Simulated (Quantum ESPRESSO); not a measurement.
# HfS2 (P-3m1) in Quantum ESPRESSO: a series of runs

The runs below take HfS2 through single point, equation of state, with PBEsol.

All numbers are computed with Quantum ESPRESSO 7.5; they aren't measurements. Logs are shortened: lines on timing, memory, paths and dates and some standing lists are left out, and cuts for length are marked.

## 1. The crystal as given

It takes space group P-3m1 (No. 164, trigonal). Conventional cell: a = 3.640 Å, b = 3.640 Å, c = 6.056 Å, α = 90.00°, β = 90.00°, γ = 120.00°. Hf (site symmetry -3m) has 6 S at 2.54 Å as nearest neighbours. S (site symmetry 3m) has 3 Hf at 2.54 Å as nearest neighbours.

The cell is a database's computed one.

## 2. Single point, PBEsol, 21.77 Å³/atom

pw.in

```
&CONTROL
  calculation = 'scf'
  prefix = 'pwscf'
  outdir = './tmp'
  pseudo_dir = './pseudo'
  tprnfor = .true.
  tstress = .true.
  disk_io = 'nowf'
/
&SYSTEM
  ibrav = 0
  nat = 3
  ntyp = 2
  ecutwfc = 58
  nbnd = 19
  occupations = 'smearing'
  smearing = 'fd'
  degauss = 0.00367493
/
&ELECTRONS
  conv_thr = 6d-10
  electron_maxstep = 120
  mixing_beta = 0.5
/
ATOMIC_SPECIES
Hf   178.4900 Hf.upf
S     32.0600 S.upf
CELL_PARAMETERS angstrom
   3.5653644711    0.0000000000    0.0000000000
  -1.7826822356    3.0876962057    0.0000000000
   0.0000000000    0.0000000000    5.9319448761
ATOMIC_POSITIONS crystal
Hf     0.0000000000    0.0000000000    0.0000000000
S      0.3333333333    0.6666666667    0.2360479500
S      0.6666666667    0.3333333333    0.7639520500
K_POINTS automatic
8 8 5 0 0 0
```

Potentials or basis: PseudoDojo 0.4.1 SR PBEsol standard.

Run with:

```console
OMP_NUM_THREADS=1 pw.x -in pw.in > pw.out
```

pw.out:

```text
This program is part of the open-source Quantum ESPRESSO suite
     for quantum simulation of materials; please cite
         "P. Giannozzi et al., J. Phys.:Condens. Matter 21 395502 (2009);
         "P. Giannozzi et al., J. Phys.:Condens. Matter 29 465901 (2017);
         "P. Giannozzi et al., J. Chem. Phys. 152 154105 (2020);
     in publications or presentations arising from this work. More details at

     Message from routine setup:
     using ibrav=0 with symmetry is DISCOURAGED, use correct ibrav instead

     G-vector sticks info
     --------------------
     sticks:   dense  smooth     PW     G-vecs:    dense   smooth      PW
     Sum         733     733    211                26287    26287    4139

     Using Slab Decomposition

     bravais-lattice index     =            0
     lattice parameter (alat)  =       6.7376  a.u.
     unit-cell volume          =     440.6890 (a.u.)^3
     number of atoms/cell      =            3
     number of atomic types    =            2
     number of electrons       =        24.00
     number of Kohn-Sham states=           19
     kinetic-energy cutoff     =      58.0000  Ry
     charge density cutoff     =     232.0000  Ry
     scf convergence threshold =      6.0E-10
     mixing beta               =       0.5000
     number of iterations used =            8  plain     mixing
     Exchange-correlation= PBESOL
                           (   1   4  10   8   0   0   0)

     celldm(1)=   6.737562  celldm(2)=   0.000000  celldm(3)=   0.000000
     celldm(4)=   0.000000  celldm(5)=   0.000000  celldm(6)=   0.000000

     crystal axes: (cart. coord. in units of alat)
               a(1) = (   1.000000   0.000000   0.000000 )
               a(2) = (  -0.500000   0.866025   0.000000 )
               a(3) = (   0.000000   0.000000   1.663770 )

     reciprocal axes: (cart. coord. in units 2 pi/alat)
               b(1) = (  1.000000  0.577350 -0.000000 )
               b(2) = (  0.000000  1.154701  0.000000 )
               b(3) = (  0.000000 -0.000000  0.601045 )

     PseudoPot. # 1 for Hf read from file:
     Hf.upf
     Pseudo is Norm-conserving + core correction, Zval = 12.0
     Generated using ONCVPSP code by D. R. Hamann
     Using radial grid of 1656 points,  8 beta functions with:
                l(1) =   0
                l(2) =   0
                l(3) =   1
                l(4) =   1
                l(5) =   2
                l(6) =   2
                l(7) =   3
                l(8) =   3

     PseudoPot. # 2 for S  read from file:
     S.upf
     Pseudo is Norm-conserving + core correction, Zval =  6.0
     Generated using ONCVPSP code by D. R. Hamann
     Using radial grid of 1146 points,  6 beta functions with:
                l(1) =   0
                l(2) =   0
                l(3) =   1
                l(4) =   1
                l(5) =   2
                l(6) =   2

     atomic species   valence    mass     pseudopotential
     Hf               12.00   178.49000     Hf( 1.00)
     S                 6.00    32.06000     S ( 1.00)

     12 Sym. Ops., with inversion, found

   Cartesian axes

     site n.     atom                  positions (alat units)
         1        Hf     tau(   1) = (   0.0000000   0.0000000   0.0000000  )
         2        S      tau(   2) = (  -0.0000000   0.5773503   0.3927294  )
         3        S      tau(   3) = (   0.5000000   0.2886751   1.2710402  )

     number of k points=    40  Fermi-Dirac smearing, width (Ry)=  0.0037
                       cart. coord. in units 2pi/alat
        k(    1) = (   0.0000000   0.0000000   0.0000000), wk =   0.0062500
        k(    2) = (   0.0000000   0.0000000   0.1202090), wk =   0.0125000
        k(    3) = (   0.0000000   0.0000000   0.2404179), wk =   0.0125000
        k(    4) = (   0.0000000   0.1443376   0.0000000), wk =   0.0375000
        k(    5) = (   0.0000000   0.1443376   0.1202090), wk =   0.0375000
        k(    6) = (   0.0000000   0.1443376   0.2404179), wk =   0.0375000
[... 32 lines left out ...]
        k(   39) = (  -0.1250000   0.5051815  -0.1202090), wk =   0.0750000
        k(   40) = (  -0.1250000   0.5051815  -0.2404179), wk =   0.0750000

     Dense  grid:    26287 G-vectors     FFT dimensions: (  36,  36,  60)

     Initial potential from superposition of free atoms

     starting charge      23.9983, renormalised to      24.0000
     Starting wfcs are   18 randomized atomic wfcs +    1 random wfcs

     Self-consistent Calculation

     iteration #  1     ecut=    58.00 Ry     beta= 0.50
     Davidson diagonalization with overlap
     ethr =  1.00E-02,  avg # of iterations =  5.0

     Threshold (ethr) on eigenvalues was too large:
     Diagonalizing with lowered threshold

     Davidson diagonalization with overlap
     ethr =  6.92E-04,  avg # of iterations =  1.7

     total energy              =    -157.14377827 Ry
     estimated scf accuracy    <       0.16729692 Ry

     iteration #  2     ecut=    58.00 Ry     beta= 0.50
     Davidson diagonalization with overlap
     ethr =  6.97E-04,  avg # of iterations =  2.2

     total energy              =    -157.17109492 Ry
     estimated scf accuracy    <       0.02627305 Ry

     iteration #  3     ecut=    58.00 Ry     beta= 0.50
     Davidson diagonalization with overlap
     ethr =  1.09E-04,  avg # of iterations =  3.8

     total energy              =    -157.17762020 Ry
     estimated scf accuracy    <       0.01138199 Ry
[... 33 lines left out ...]
     total energy              =    -157.17934614 Ry
     estimated scf accuracy    <       0.00000003 Ry

     iteration #  9     ecut=    58.00 Ry     beta= 0.50
     Davidson diagonalization with overlap
     ethr =  1.33E-10,  avg # of iterations =  2.0

     total energy              =    -157.17934614 Ry
     estimated scf accuracy    <          1.2E-09 Ry

     iteration # 10     ecut=    58.00 Ry     beta= 0.50
     Davidson diagonalization with overlap
     ethr =  4.99E-12,  avg # of iterations =  2.4

     End of self-consistent calculation

          k = 0.0000 0.0000 0.0000 (  3297 PWs)   bands (ev):

   -54.2848 -23.0078 -22.8747 -22.8747  -5.9103  -4.0027   2.5076   4.4432
     4.4432   7.3438   7.4262   7.4262   9.3894   9.3894  10.1357  13.1822
    13.2308  13.2308  13.2596

          k = 0.0000 0.0000 0.1202 (  3291 PWs)   bands (ev):

   -54.2848 -23.0079 -22.8747 -22.8747  -5.8537  -4.1139   2.7906   4.4526
     4.4526   6.7593   7.3906   7.3906   9.3768   9.3768  10.3243  13.2924
    13.3552  13.3552  13.7730

          k = 0.0000 0.0000 0.2404 (  3285 PWs)   bands (ev):

   -54.2848 -23.0080 -22.8747 -22.8747  -5.7472  -4.3043   3.3968   4.4681
     4.4681   5.8044   7.3340   7.3340   9.3562   9.3562  10.4821  13.5426
    13.5742  13.5742  14.8735
[... 43 lines left out ...]
          k = 0.0000 0.4330 0.1202 (  3289 PWs)   bands (ev):

   -54.2772 -23.0915 -22.9637 -22.9232  -4.6967  -4.0653   2.6738   3.8140
     4.7605   4.7626   6.2575   6.5240   8.6663  11.3690  11.6616  13.5184
    13.7116  14.3941  14.4570

          k = 0.0000 0.4330 0.2404 (  3298 PWs)   bands (ev):

   -54.2772 -23.0915 -22.9638 -22.9232  -4.6706  -4.0929   2.6245   3.6712
     4.7223   5.0503   6.3157   6.6163   8.5725  11.4081  11.5965  13.5436
    13.6111  13.9086  14.3332

          k = 0.0000-0.5774 0.0000 (  3290 PWs)   bands (ev):

   -54.2759 -23.1275 -22.9561 -22.9315  -4.5354  -3.9798   2.2834   4.4136
     4.7914   4.7971   5.5201   6.1447   8.6673  11.6655  11.6723  13.9048
    14.0730  14.2739  15.9675

          k = 0.0000-0.5774 0.1202 (  3294 PWs)   bands (ev):

   -54.2759 -23.1275 -22.9561 -22.9315  -4.5602  -3.9452   2.2500   4.1417
     4.7471   4.8924   5.8756   6.2171   8.6221  11.6604  11.6851  13.3829
    14.0626  14.4864  15.3728

          k = 0.0000-0.5774 0.2404 (  3280 PWs)   bands (ev):

   -54.2759 -23.1275 -22.9562 -22.9314  -4.5954  -3.8939   2.1908   3.9106
     4.6827   4.9395   6.3280   6.3992   8.4974  11.6510  11.7199  13.1267
    13.7827  14.1314  15.3053

          k = 0.1250 0.2165 0.0000 (  3272 PWs)   bands (ev):

   -54.2813 -22.9877 -22.9724 -22.9015  -5.3382  -4.1093   3.1757   3.9931
     4.6011   5.2741   6.1970   7.2630   9.6603  10.0309  11.0697  12.7544
    13.0984  15.2564  15.7981

          k = 0.1250 0.2165 0.1202 (  3282 PWs)   bands (ev):

   -54.2813 -22.9878 -22.9724 -22.9015  -5.2857  -4.1868   3.2817   4.0103
     4.5849   5.3098   6.1848   7.0745   9.7108   9.9475  11.2383  12.7856
    12.9300  15.5142  15.7897

          k = 0.1250 0.2165 0.2404 (  3289 PWs)   bands (ev):
[... 101 lines left out ...]
          k = 0.0000 0.4330-0.1202 (  3289 PWs)   bands (ev):

   -54.2772 -23.0915 -22.9637 -22.9232  -4.5890  -4.2046   2.8285   4.0216
     4.8014   4.8173   5.8399   6.1500   8.7573  11.4113  11.5575  13.7042
    13.9578  14.7218  15.5390

          k = 0.0000 0.4330-0.2404 (  3298 PWs)   bands (ev):

   -54.2772 -23.0915 -22.9638 -22.9232  -4.6027  -4.1804   2.7171   3.7577
     4.7538   5.1251   6.1595   6.2521   8.6488  11.4347  11.5360  13.6508
    13.6785  14.2233  14.8646

          k =-0.1250 0.3608-0.1202 (  3291 PWs)   bands (ev):

   -54.2781 -23.0523 -22.9697 -22.9307  -4.7057  -4.2594   3.4419   3.7484
     4.4317   4.9926   5.5999   6.4286   9.5320  10.4703  11.7448  12.8894
    14.0572  15.3306  16.2171

          k =-0.1250 0.3608-0.2404 (  3281 PWs)   bands (ev):

   -54.2781 -23.0523 -22.9698 -22.9307  -4.6330  -4.3361   3.2710   3.6058
     4.7269   5.1460   5.6299   6.4544   9.4375  10.4801  11.7212  12.9200
    13.5258  15.4405  15.7067

          k =-0.1250 0.5052-0.1202 (  3295 PWs)   bands (ev):

   -54.2759 -23.1073 -22.9569 -22.9517  -4.4473  -4.0799   2.5973   3.9658
     4.7987   4.9716   5.4816   5.8398   9.3032  11.2189  11.6466  13.2881
    14.1406  15.1854  15.5795

          k =-0.1250 0.5052-0.2404 (  3282 PWs)   bands (ev):

   -54.2759 -23.1073 -22.9570 -22.9517  -4.4877  -4.0278   2.5341   3.7618
     4.7431   5.0550   5.6456   6.1776   9.1366  11.2129  11.6654  13.2107
    14.0095  14.7706  15.2150

     the Fermi energy is     7.9696 ev

!    total energy              =    -157.17934614 Ry
     estimated scf accuracy    <          5.9E-11 Ry
     smearing contrib. (-TS)   =      -0.00000012 Ry
     internal energy E=F+TS    =    -157.17934602 Ry

     The total energy is F=E-TS. E is the sum of the following terms:
     one-electron contribution =     -57.52043039 Ry
     hartree contribution      =      36.43085509 Ry
     xc contribution           =     -41.03254229 Ry
     ewald contribution        =     -95.05722842 Ry

     convergence has been achieved in  10 iterations

     Forces acting on atoms (cartesian axes, Ry/au):

     atom    1 type  1   force =    -0.00000000    0.00000000    0.00000000
     atom    2 type  2   force =     0.00000000    0.00000000    0.02990619
     atom    3 type  2   force =    -0.00000000   -0.00000000   -0.02990619

     Total force =     0.042294     Total SCF correction =     0.000016

     Computing stress (Cartesian axis) and pressure

          total   stress  (Ry/bohr**3)                   (kbar)     P=       47.64
   0.00031127   0.00000000   0.00000000           45.79        0.00        0.00
   0.00000000   0.00031127   0.00000000            0.00       45.79        0.00
   0.00000000   0.00000000   0.00034902            0.00        0.00       51.34

=------------------------------------------------------------------------------=
   JOB DONE.
=------------------------------------------------------------------------------=
```

It took 50 s on 1 thread of Arm Neoverse V1, shared host; peak memory 0.1 GiB.

What came out:

```
Free energy            : -2138.5339 eV
Pressure               : 4.8 GPa
Largest force          : 0.769 eV/Å
Band gap on the k mesh : 1.07 eV, indirect (least direct gap 1.82 eV)
```

Caveat: spin-orbit coupling is left out, which moves the levels of the heavy elements; an odd mesh through Γ misses points on the zone boundary, where band edges often lie; this functional lacks dispersion, which binds the layers, so the pressure and a relaxed spacing across them are unreliable.

## 3. Single point, PBEsol, 22.23 Å³/atom

pw.in, as its differences from that of step 2:

```diff
@@ -28,5 +28,5 @@
 CELL_PARAMETERS angstrom
-   3.5653644711    0.0000000000    0.0000000000
-  -1.7826822356    3.0876962057    0.0000000000
-   0.0000000000    0.0000000000    5.9319448761
+   3.5904734989    0.0000000000    0.0000000000
+  -1.7952367494    3.1094412616    0.0000000000
+   0.0000000000    0.0000000000    5.9737205122
 ATOMIC_POSITIONS crystal
```

Potentials or basis: PseudoDojo 0.4.1 SR PBEsol standard.

Run with:

```console
OMP_NUM_THREADS=1 pw.x -in pw.in > pw.out
```

It took 49 s on 1 thread of Arm Neoverse V1, shared host; peak memory 0.11 GiB.

It converged, with:

```
Free energy            : -2138.5649 eV
Pressure               : 2.4 GPa
Largest force          : 0.478 eV/Å
Band gap on the k mesh : 1.09 eV, indirect (least direct gap 1.84 eV)
```

Caveat: spin-orbit coupling is left out, which moves the levels of the heavy elements; an odd mesh through Γ misses points on the zone boundary, where band edges often lie; this functional lacks dispersion, which binds the layers, so the pressure and a relaxed spacing across them are unreliable.

## 4. Single point, PBEsol, 22.69 Å³/atom

pw.in, as its differences from that of step 3:

```diff
@@ -28,5 +28,5 @@
 CELL_PARAMETERS angstrom
-   3.5904734989    0.0000000000    0.0000000000
-  -1.7952367494    3.1094412616    0.0000000000
-   0.0000000000    0.0000000000    5.9737205122
+   3.6152361676    0.0000000000    0.0000000000
+  -1.8076180838    3.1308863618    0.0000000000
+   0.0000000000    0.0000000000    6.0149198866
 ATOMIC_POSITIONS crystal
```

Run with:

```console
OMP_NUM_THREADS=1 pw.x -in pw.in > pw.out
```

Wall time 49 s (1 thread of Arm Neoverse V1, shared host); peak memory 0.11 GiB.

It converged, with:

| Quantity | Value |
| --- | --- |
| Free energy | -2138.5765 eV |
| Pressure | 0.3 GPa |
| Largest force | 0.208 eV/Å |
| Band gap on the k mesh | 1.12 eV, indirect (least direct gap 1.85 eV) |

Caveat: spin-orbit coupling is left out, which moves the levels of the heavy elements; an odd mesh through Γ misses points on the zone boundary, where band edges often lie; this functional lacks dispersion, which binds the layers, so the pressure and a relaxed spacing across them are unreliable.

## 5. Single point, PBEsol, 23.16 Å³/atom

pw.in, as its differences from that of step 4:

```diff
@@ -28,5 +28,5 @@
 CELL_PARAMETERS angstrom
-   3.6152361676    0.0000000000    0.0000000000
-  -1.8076180838    3.1308863618    0.0000000000
-   0.0000000000    0.0000000000    6.0149198866
+   3.6396641800    0.0000000000    0.0000000000
+  -1.8198320900    3.1520416411    0.0000000000
+   0.0000000000    0.0000000000    6.0555624700
 ATOMIC_POSITIONS crystal
```

Run with:

```console
OMP_NUM_THREADS=1 pw.x -in pw.in > pw.out
```

It took 49 s on 1 thread of Arm Neoverse V1, shared host; peak memory 0.11 GiB.

Results (log left out):

- Free energy: -2138.5705 eV
- Pressure: -1.6 GPa
- Largest force: 0.043 eV/Å
- Band gap on the k mesh: 1.14 eV, indirect (least direct gap 1.86 eV)

Caveat: spin-orbit coupling is left out, which moves the levels of the heavy elements; an odd mesh through Γ misses points on the zone boundary, where band edges often lie; this functional lacks dispersion, which binds the layers, so the pressure and a relaxed spacing across them are unreliable.

## 6. Single point, PBEsol, 23.62 Å³/atom

pw.in, as its differences from that of step 5:

```diff
@@ -28,5 +28,5 @@
 CELL_PARAMETERS angstrom
-   3.6396641800    0.0000000000    0.0000000000
-  -1.8198320900    3.1520416411    0.0000000000
-   0.0000000000    0.0000000000    6.0555624700
+   3.6637686188    0.0000000000    0.0000000000
+  -1.8318843094    3.1729166974    0.0000000000
+   0.0000000000    0.0000000000    6.0956667015
 ATOMIC_POSITIONS crystal
```

Potentials or basis: PseudoDojo 0.4.1 SR PBEsol standard.

Run with:

```console
OMP_NUM_THREADS=1 pw.x -in pw.in > pw.out
```

It took 51 s on 1 thread of Arm Neoverse V1, shared host; peak memory 0.11 GiB.

Results (log left out):

| Quantity | Value |
| --- | --- |
| Free energy | -2138.5487 eV |
| Pressure | -3.4 GPa |
| Largest force | 0.276 eV/Å |
| Band gap on the k mesh | 1.16 eV, indirect (least direct gap 1.87 eV) |

Caveat: spin-orbit coupling is left out, which moves the levels of the heavy elements; an odd mesh through Γ misses points on the zone boundary, where band edges often lie; this functional lacks dispersion, which binds the layers, so the pressure and a relaxed spacing across them are unreliable.

## 7. Single point, PBEsol, 24.08 Å³/atom

pw.in, as its differences from that of step 6:

```diff
@@ -28,5 +28,5 @@
 CELL_PARAMETERS angstrom
-   3.6637686188    0.0000000000    0.0000000000
-  -1.8318843094    3.1729166974    0.0000000000
-   0.0000000000    0.0000000000    6.0956667015
+   3.6875599907    0.0000000000    0.0000000000
+  -1.8437799954    3.1935206299    0.0000000000
+   0.0000000000    0.0000000000    6.1352500619
 ATOMIC_POSITIONS crystal
```

Run with:

```console
OMP_NUM_THREADS=1 pw.x -in pw.in > pw.out
```

It took 52 s on 1 thread of Arm Neoverse V1, shared host; peak memory 0.11 GiB.

Results (log left out):

| Property | Result |
| --- | --- |
| Free energy | -2138.5127 eV |
| Pressure | -4.9 GPa |
| Largest force | 0.492 eV/Å |
| Band gap on the k mesh | 1.18 eV, indirect (least direct gap 1.87 eV) |

Caveat: spin-orbit coupling is left out, which moves the levels of the heavy elements; an odd mesh through Γ misses points on the zone boundary, where band edges often lie; this functional lacks dispersion, which binds the layers, so the pressure and a relaxed spacing across them are unreliable.

## 8. Single point, PBEsol, 24.55 Å³/atom

pw.in, as its differences from that of step 7:

```diff
@@ -28,5 +28,5 @@
 CELL_PARAMETERS angstrom
-   3.6875599907    0.0000000000    0.0000000000
-  -1.8437799954    3.1935206299    0.0000000000
-   0.0000000000    0.0000000000    6.1352500619
+   3.7110482672    0.0000000000    0.0000000000
+  -1.8555241336    3.2138620741    0.0000000000
+   0.0000000000    0.0000000000    6.1743291414
 ATOMIC_POSITIONS crystal
```

Run with:

```console
OMP_NUM_THREADS=1 pw.x -in pw.in > pw.out
```

Run time: 54 s. Hardware: 1 thread of Arm Neoverse V1, shared host; peak memory 0.12 GiB.

It converged, with:

- Free energy: -2138.4637 eV
- Pressure: -6.3 GPa
- Largest force: 0.694 eV/Å
- Band gap on the k mesh: 1.19 eV, indirect (least direct gap 1.87 eV)

Caveat: spin-orbit coupling is left out, which moves the levels of the heavy elements; an odd mesh through Γ misses points on the zone boundary, where band edges often lie; this functional lacks dispersion, which binds the layers, so the pressure and a relaxed spacing across them are unreliable.

## 9. Equation of state, PBEsol

Potentials or basis: PseudoDojo 0.4.1 SR PBEsol standard.

No new run: the results of the series are fitted here.

What came out:

```yaml
Equilibrium_volume: 22.76 Å³/atom
Bulk_modulus_at_fixed_shape_and_positions: 98 GPa
Pressure_derivative_of_the_bulk_modulus: 4.1
```

Energy against volume, from the lowest point:
| volume (Å³/atom) | energy (meV/atom) |
| --- | --- |
| 21.768 | 14.19 |
| 22.231 | 3.85 |
| 22.694 | 0.00 |
| 23.157 | 1.99 |
| 23.620 | 9.26 |
| 24.084 | 21.28 |
| 24.547 | 37.60 |

Caveat: the cell was scaled at fixed shape and fractional positions, which overstates the stiffness of a crystal with free parameters, most of all of layers and chains; this functional lacks dispersion, which binds the layers, so the pressure and a relaxed spacing across them are unreliable. The run has no spin-orbit coupling, so splittings on Hf are missing.
